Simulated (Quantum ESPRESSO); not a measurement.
# In2Te3 (Imm2) in Quantum ESPRESSO: reference runs

How does In2Te3 come out in PBEsol? The cell is run as given.

All numbers are computed with Quantum ESPRESSO 7.5; they aren't measurements. Logs are shortened: lines on timing, memory, paths and dates and some standing lists are left out, and cuts for length are marked.

### 1 The crystal as given

The structure is orthorhombic, space group Imm2 (No. 44). The conventional cell has a = 4.474 Å, b = 13.414 Å, c = 6.449 Å, α = 90.00°, β = 90.00°, γ = 90.00°. Te (site symmetry m) has 3 In at 2.86 to 2.89 Å as nearest neighbours. Te (site symmetry mm2) is surrounded by 2 In at 2.76 Å. In (site symmetry m) has 4 Te at 2.76 to 2.89 Å as nearest neighbours.

The cell is a database's computed one.

### 2 Single point, PBEsol

The input, pw.in:

```
&CONTROL
  calculation = 'scf'
  prefix = 'pwscf'
  outdir = './tmp'
  pseudo_dir = './pseudo'
  tprnfor = .true.
  tstress = .true.
  disk_io = 'low'
/
&SYSTEM
  ibrav = 0
  celldm(1) = 8
  nat = 5
  ntyp = 2
  ecutwfc = 56
  ecutrho = 448
  nbnd = 31
  occupations = 'smearing'
  smearing = 'fd'
  degauss = 0.00367493
/
&ELECTRONS
  conv_thr = 1d-09
  electron_maxstep = 120
  mixing_beta = 0.5
/
ATOMIC_SPECIES
Te   127.6000 te_pbesol_v1.uspp.F.UPF
In   114.8180 in_pbesol_v1.4.uspp.F.UPF
CELL_PARAMETERS alat
 -0.5284362813410   1.5842481395683   0.7616442672857
  0.5284362813410  -1.5842481395683   0.7616442672857
  0.5284362813410   1.5842481395683  -0.7616442672857
ATOMIC_POSITIONS crystal
Te     0.3709840000    0.0234335000    0.3475505000
Te     0.9731835000    0.9731835000    0.0000000000
Te     0.6758830000    0.0234335000    0.6524495000
In     0.0787470000    0.2400540000    0.8386930000
In     0.4013610000    0.2400540000    0.1613070000
K_POINTS automatic
7 7 7 0 0 0
```

The input, pp_density.in:

```
&INPUTPP
  prefix = 'pwscf'
  outdir = './tmp'
  filplot = 'density.dat'
  plot_num = 0
/
&PLOT
  nfile = 1
  filepp(1) = 'density.dat'
  iflag = 3
  output_format = 6
  fileout = 'density.cube'
/
```

The input, pp_potential.in:

```
&INPUTPP
  prefix = 'pwscf'
  outdir = './tmp'
  filplot = 'potential.dat'
  plot_num = 11
/
&PLOT
  nfile = 1
  filepp(1) = 'potential.dat'
  iflag = 3
  output_format = 6
  fileout = 'potential.cube'
/
```

Potentials or basis: GBRV 1.5 PBEsol.

Command:

```
$ OMP_NUM_THREADS=1 mpirun -n 2 pw.x -nk 2 -in pw.in > pw.out
$ OMP_NUM_THREADS=1 mpirun -n 1 pp.x -in pp_density.in > pp_density.out
$ OMP_NUM_THREADS=1 mpirun -n 1 pp.x -in pp_potential.in > pp_potential.out
```

pw.out:

```text
This program is part of the open-source Quantum ESPRESSO suite
     for quantum simulation of materials; please cite
         "P. Giannozzi et al., J. Phys.:Condens. Matter 21 395502 (2009);
         "P. Giannozzi et al., J. Phys.:Condens. Matter 29 465901 (2017);
         "P. Giannozzi et al., J. Chem. Phys. 152 154105 (2020);
     in publications or presentations arising from this work. More details at

     Message from routine setup:
     using ibrav=0 with symmetry is DISCOURAGED, use correct ibrav instead

     K-points division:     npool     =       2
     Subspace diagonalization in iterative solution of the eigenvalue problem:
     a serial algorithm will be used

     G-vector sticks info
     --------------------
     sticks:   dense  smooth     PW     G-vecs:    dense   smooth      PW
     Sum        5811    2887    861               209097    73813   11969

     Using Slab Decomposition

     bravais-lattice index     =            0
     lattice parameter (alat)  =       8.0000  a.u.
     unit-cell volume          =    1305.8640 (a.u.)^3
     number of atoms/cell      =            5
     number of atomic types    =            2
     number of electrons       =        44.00
     number of Kohn-Sham states=           31
     kinetic-energy cutoff     =      56.0000  Ry
     charge density cutoff     =     448.0000  Ry
     scf convergence threshold =      1.0E-09
     mixing beta               =       0.5000
     number of iterations used =            8  plain     mixing
     Exchange-correlation= SLA  PW   PSX  PSC
                           (   1   4  10   8   0   0   0)

     celldm(1)=   8.000000  celldm(2)=   0.000000  celldm(3)=   0.000000
     celldm(4)=   0.000000  celldm(5)=   0.000000  celldm(6)=   0.000000

     crystal axes: (cart. coord. in units of alat)
               a(1) = (  -0.528436   1.584248   0.761644 )
               a(2) = (   0.528436  -1.584248   0.761644 )
               a(3) = (   0.528436   1.584248  -0.761644 )

     reciprocal axes: (cart. coord. in units 2 pi/alat)
               b(1) = ( -0.000000  0.315607  0.656474 )
               b(2) = (  0.946188  0.000000  0.656474 )
               b(3) = (  0.946188  0.315607  0.000000 )

     PseudoPot. # 1 for Te read from file:
     te_pbesol_v1.uspp.F.UPF
     Pseudo is Ultrasoft + core correction, Zval =  6.0
     Generated by new atomic code, or converted to UPF format
     Using radial grid of  891 points,  5 beta functions with:
                l(1) =   0
                l(2) =   0
                l(3) =   1
                l(4) =   1
                l(5) =   2
     Q(r) pseudized with  6 coefficients,  rinner =    1.800   1.800   1.800
                                                       1.800   1.800

     PseudoPot. # 2 for In read from file:
     in_pbesol_v1.4.uspp.F.UPF
     Pseudo is Ultrasoft + core correction, Zval = 13.0
     Generated by new atomic code, or converted to UPF format
     Using radial grid of  889 points,  6 beta functions with:
                l(1) =   0
                l(2) =   0
                l(3) =   1
                l(4) =   1
                l(5) =   2
                l(6) =   2
     Q(r) pseudized with  6 coefficients,  rinner =    1.400   1.400   1.400
                                                       1.400   1.400

     atomic species   valence    mass     pseudopotential
     Te                6.00   127.60000     Te( 1.00)
     In               13.00   114.81800     In( 1.00)

      4 Sym. Ops. (no inversion) found

   Cartesian axes

     site n.     atom                  positions (alat units)
         1        Te     tau(   1) = (   0.0000000   1.1012125   0.0356960  )
         2        Te     tau(   2) = (   0.0000000   0.0000000   1.4824393  )
         3        Te     tau(   3) = (  -0.0000000   2.0672838   0.0356960  )
         4        In     tau(   4) = (   0.5284363   1.0731475  -0.3959728  )
         5        In     tau(   5) = (   0.0000000   0.5111006   0.3656715  )

     number of k points=    64  Fermi-Dirac smearing, width (Ry)=  0.0037
                       cart. coord. in units 2pi/alat
        k(    1) = (   0.0000000   0.0000000   0.0000000), wk =   0.0058309
        k(    2) = (   0.1351697   0.0450867   0.0000000), wk =   0.0233236
        k(    3) = (   0.2703394   0.0901735   0.0000000), wk =   0.0233236
        k(    4) = (   0.4055091   0.1352602   0.0000000), wk =   0.0233236
        k(    5) = (   0.1351697   0.0000000   0.0937821), wk =   0.0233236
        k(    6) = (   0.2703394   0.0450867   0.0937821), wk =   0.0466472
[... 56 lines left out ...]
        k(   63) = (  -0.0000000   0.2705204  -0.0000000), wk =   0.0116618
        k(   64) = (  -0.8110182  -0.0000000  -0.0000000), wk =   0.0116618

     Dense  grid:   209097 G-vectors     FFT dimensions: ( 100, 100, 100)

     Smooth grid:    73813 G-vectors     FFT dimensions: (  72,  72,  72)

     Initial potential from superposition of free atoms

     starting charge      40.9994, renormalised to      44.0000
     Starting wfcs are   30 randomized atomic wfcs +    1 random wfcs

     Self-consistent Calculation

     iteration #  1     ecut=    56.00 Ry     beta= 0.50
     Davidson diagonalization with overlap
     ethr =  1.00E-02,  avg # of iterations =  6.2

     total energy              =    -344.79552198 Ry
     estimated scf accuracy    <       2.90839384 Ry

     iteration #  2     ecut=    56.00 Ry     beta= 0.50
     Davidson diagonalization with overlap
     ethr =  6.61E-03,  avg # of iterations =  2.0

     total energy              =    -345.66671035 Ry
     estimated scf accuracy    <       0.41751245 Ry

     iteration #  3     ecut=    56.00 Ry     beta= 0.50
     Davidson diagonalization with overlap
     ethr =  9.49E-04,  avg # of iterations =  2.0
[... 43 lines left out ...]
     total energy              =    -345.76414765 Ry
     estimated scf accuracy    <       0.00000002 Ry

     iteration # 10     ecut=    56.00 Ry     beta= 0.50
     Davidson diagonalization with overlap
     ethr =  4.94E-11,  avg # of iterations =  3.2

     total energy              =    -345.76414766 Ry
     estimated scf accuracy    <          3.8E-09 Ry

     iteration # 11     ecut=    56.00 Ry     beta= 0.50
     Davidson diagonalization with overlap
     ethr =  8.74E-12,  avg # of iterations =  2.0

     End of self-consistent calculation

          k = 0.0000 0.0000 0.0000 (  9251 PWs)   bands (ev):

   -10.1551 -10.1548 -10.0866 -10.0848 -10.0818 -10.0659 -10.0294 -10.0266
   -10.0052 -10.0043  -7.1403  -6.1317  -5.5180  -1.2821   0.2519   1.0318
     1.4932   2.4874   3.0226   4.0060   4.0064   4.7076   4.7970   6.3681
     7.4683   8.1579   8.1806   8.2935   9.6458   9.7277  10.6186

          k = 0.1352 0.0451 0.0000 (  9255 PWs)   bands (ev):

   -10.1580 -10.1549 -10.0963 -10.0814 -10.0783 -10.0661 -10.0291 -10.0254
   -10.0075 -10.0049  -7.0300  -6.0937  -5.5176  -1.2786   0.1749   1.1547
     1.6175   2.0452   2.4894   3.7473   3.7994   4.1631   5.6235   6.8820
     7.6853   8.0730   8.1795   8.3471   9.0235   9.5467  10.6147

          k = 0.2703 0.0902 0.0000 (  9247 PWs)   bands (ev):

   -10.1642 -10.1591 -10.1145 -10.0755 -10.0735 -10.0617 -10.0273 -10.0240
   -10.0107 -10.0065  -6.7312  -6.0222  -5.5422  -1.2952  -0.1941   1.4195
     1.5415   1.8733   2.1387   3.1157   3.2838   3.7103   6.0945   6.6450
     7.2516   7.5642   8.5453   8.9036   9.3016   9.6954  10.3361
[... 325 lines left out ...]
   -10.1701 -10.1667 -10.1230 -10.0736 -10.0716 -10.0545 -10.0258 -10.0239
   -10.0118 -10.0072  -6.4016  -6.0140  -5.5752  -1.3244  -0.6742   1.4855
     1.5826   2.0187   2.2102   2.4854   3.0750   3.5064   5.8781   6.2720
     6.7532   7.3182   8.3415   9.0033   9.4005  10.0772  10.5484

          k =-0.2703-0.0000-0.0000 (  9246 PWs)   bands (ev):

   -10.1629 -10.1612 -10.1107 -10.0772 -10.0743 -10.0621 -10.0259 -10.0252
   -10.0101 -10.0073  -6.7649  -5.9968  -5.5093  -1.3409  -0.1578   1.3442
     1.5669   1.7994   2.0098   3.1294   3.4021   3.8354   6.0595   6.7019
     7.5443   7.6346   8.5106   8.8724   9.0447   9.7267  10.3604

          k =-0.0000 0.0000 0.3751 (  9246 PWs)   bands (ev):

   -10.1654 -10.1218 -10.1174 -10.0789 -10.0778 -10.0756 -10.0311 -10.0221
   -10.0077 -10.0001  -6.6095  -6.5915  -5.7901  -0.7694  -0.4495   1.7189
     2.6256   2.6276   2.9996   3.2332   3.2684   4.4945   5.1748   5.7244
     6.8123   8.3339   8.4846   8.6393   9.1814   9.9031  10.0920

          k =-0.0000-0.0451 0.4689 (  9218 PWs)   bands (ev):

   -10.1669 -10.1350 -10.1029 -10.0825 -10.0760 -10.0713 -10.0331 -10.0208
   -10.0092  -9.9991  -6.7542  -6.4625  -5.7742  -0.7573  -0.3371   1.7714
     2.3483   2.4372   3.0846   3.1668   3.5010   4.6148   5.2763   5.5353
     6.5778   8.1785   8.2541   8.7829   9.3235   9.9048  10.0744

          k = 0.1352 0.0000 0.4689 (  9227 PWs)   bands (ev):

   -10.1658 -10.1355 -10.1162 -10.0781 -10.0735 -10.0713 -10.0315 -10.0203
   -10.0107 -10.0008  -6.6451  -6.4110  -5.7621  -0.7328  -0.4411   1.6493
     2.1795   2.4038   2.4969   3.1891   3.2896   4.2465   5.8300   5.8440
     7.0505   7.7846   8.2440   9.0752   9.2306   9.7739   9.9916
[... 59 lines left out ...]
   -10.1675 -10.1464 -10.0895 -10.0856 -10.0739 -10.0669 -10.0353 -10.0200
   -10.0111  -9.9982  -6.8855  -6.4132  -5.6540  -1.0261   0.1602   1.9041
     2.2539   2.2955   2.6121   3.1323   3.3265   4.7748   5.5667   5.9383
     6.2853   8.1123   8.1947   8.5905   9.4598   9.5507   9.8257

          k =-0.8110-0.0000-0.0000 (  9220 PWs)   bands (ev):

   -10.1670 -10.1459 -10.1103 -10.0733 -10.0702 -10.0691 -10.0338 -10.0199
   -10.0123  -9.9999  -6.7675  -6.3658  -5.6628  -0.9905   0.0245   1.7876
     2.0358   2.2439   2.6915   2.9787   2.9949   4.3988   5.6914   6.1128
     6.9260   7.3766   7.6687   9.1502   9.5098   9.9681  10.1217

     the Fermi energy is     4.8779 ev

!    total energy              =    -345.76414766 Ry
     estimated scf accuracy    <          3.8E-11 Ry
     smearing contrib. (-TS)   =      -0.00008924 Ry
     internal energy E=F+TS    =    -345.76405842 Ry

     The total energy is F=E-TS. E is the sum of the following terms:
     one-electron contribution =    -156.53428776 Ry
     hartree contribution      =     102.37146826 Ry
     xc contribution           =    -117.65703674 Ry
     ewald contribution        =    -173.94420218 Ry

     convergence has been achieved in  11 iterations

     Forces acting on atoms (cartesian axes, Ry/au):

     atom    1 type  1   force =    -0.00000000   -0.00184554   -0.00122914
     atom    2 type  1   force =     0.00000000   -0.00000000    0.00290784
     atom    3 type  1   force =    -0.00000000    0.00184554   -0.00122914
     atom    4 type  2   force =    -0.00000000    0.00074012   -0.00022479
     atom    5 type  2   force =     0.00000000   -0.00074012   -0.00022479

     Total force =     0.004414     Total SCF correction =     0.000005

     Computing stress (Cartesian axis) and pressure

          total   stress  (Ry/bohr**3)                   (kbar)     P=      -18.96
  -0.00012827   0.00000000   0.00000000          -18.87        0.00        0.00
   0.00000000  -0.00012886  -0.00000000            0.00      -18.96       -0.00
   0.00000000   0.00000000  -0.00012960            0.00        0.00      -19.06

=------------------------------------------------------------------------------=
   JOB DONE.
=------------------------------------------------------------------------------=
```

Run time: 6.6 min. Hardware: 2 MPI ranks of Arm Neoverse V1, shared host; peak memory 1.2 GiB.

What came out:

```
Free energy            : -4704.3609 eV
Pressure               : -1.9 GPa
Largest force          : 0.075 eV/Å
Band gap on the k mesh : none (metal or under the smearing width)
```

Forces in eV/Å, atoms in the order of the input:
```
Te   0.000 -0.047 -0.032
Te   0.000  0.000  0.075
Te   0.000  0.047 -0.032
In   0.000  0.019 -0.006
In   0.000 -0.019 -0.006
```

Levels at points of the mesh, in eV from the Fermi level:
```
           k point  band 20  band 21  band 22  band 23  band 24  band 25
(0.00, 0.00, 0.00)    -0.87    -0.87    -0.17    -0.08     1.49     2.59
```
